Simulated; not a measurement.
Crystal: LaN.

```xyz
4
Lattice="4.4585 0.0000 0.0000 0.0000 4.4585 0.0000 0.0000 0.0000 3.7561" Properties=species:S:1:pos:R:3 pbc="T T T"
La    0.0000    2.2292    2.7739
La    2.2292    0.0000    0.9822
N     0.0000    0.0000    0.0000
N     2.2292    2.2292    0.0000
```

The cell comes from a database or a generator and needn't be the stable form of this composition.

Base run:

| Quantity | Value |
| --- | --- |
| Program | unnamed code |
| Functional | PBEsol |
| Potentials or basis | built-in PAW |
| Cutoff | 420 eV |
| Density cutoff | 1680 eV |
| k mesh | 6 × 6 × 7 |
| Occupations | fermi-dirac, width 0.05 eV |
| Spin | no spin polarisation |
| Hubbard terms | La f U = 8 eV |

Its results: band gap on the k mesh 1.25 eV, indirect (least direct gap 1.46 eV); pressure 0.1 GPa; largest force 0.005 eV/Å.

Task: The run is repeated on the same cell with these changes: hubbard terms from La f U = 8 eV to La f U = 4 eV. What comes out?

Result: Band gap on the k mesh 1.39 eV, indirect (least direct gap 1.62 eV); pressure -1.9 GPa; largest force 0.099 eV/Å.

Caveats: the magnetic or orbital state may not be the lowest; odd divisions of the mesh miss points on the zone boundary, where band edges often lie, so the gap on the mesh can be too wide; spin-orbit coupling is left out, which moves the levels of the heavy elements; the PAW data sets come from PBE, with cores solved anew for the run's functional, which leaves a small shift of forces and pressure; the density of states is complete only up to the lowest level of the last band computed.

A k mesh can miss the band edges.

Not every run made on this cell is shown here.

Of two timed runs behind this (inputs of 4 atoms), the shorter took 27 s of wall time and the longer 29 s, on one thread of Intel Xeon at 2.3 GHz. Launch command: `dft run input.yaml --threads 1 --pin off --max-ram 3584MiB --backend cpu --events-out ev --progress --plain --runs-dir out`. The hosts were shared, so the times are rough. The program was a development build.
